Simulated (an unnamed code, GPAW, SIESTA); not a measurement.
**One calculation of MgSe, 3 ways**

```
Se Mg
1.0
     0.00000    2.96893    2.96893
     2.96893    0.00000    2.96893
     2.96893    2.96893    0.00000
Se Mg
1 1
Direct
  0.75000 0.75000 0.75000
  0.00000 0.00000 0.00000
```

The cell comes from a database or a generator and needn't be the stable form of this composition.

Alike in all runs: task equation of state; functional PBEsol; k mesh 8 × 8 × 8; occupations fermi-dirac, width 0.05 eV; no spin polarisation; no spin-orbit coupling.

| program and potentials | plane-wave cutoff (eV) | notes | equilibrium volume (Å³/atom) | bulk modulus (GPa) |
| --- | --- | --- | --- | --- |
| GPAW, PAW data sets generated for this functional | 800 | - | 26.20 | 47.7 |
| unnamed code, all-electron LAPW, scalar-relativistic | - | - | ? | ? |
| SIESTA, files PseudoDojo sr-pbesol-0.4.1-standard, DZP (energy shift 0.003 Ry; two zetas on semicore shells) | - | atomic basis | 26.74 | 46.4 |

Task: Estimate from the other rows what the run with the unnamed code, all-electron LAPW, scalar-relativistic gave.

Result: Equilibrium volume 26.15 Å³/atom; bulk modulus 47.5 GPa. The other rows, which needn't bracket it: equilibrium volume 26.20 to 26.74; bulk modulus 46.4 to 47.7.

The unnamed code was a development build.
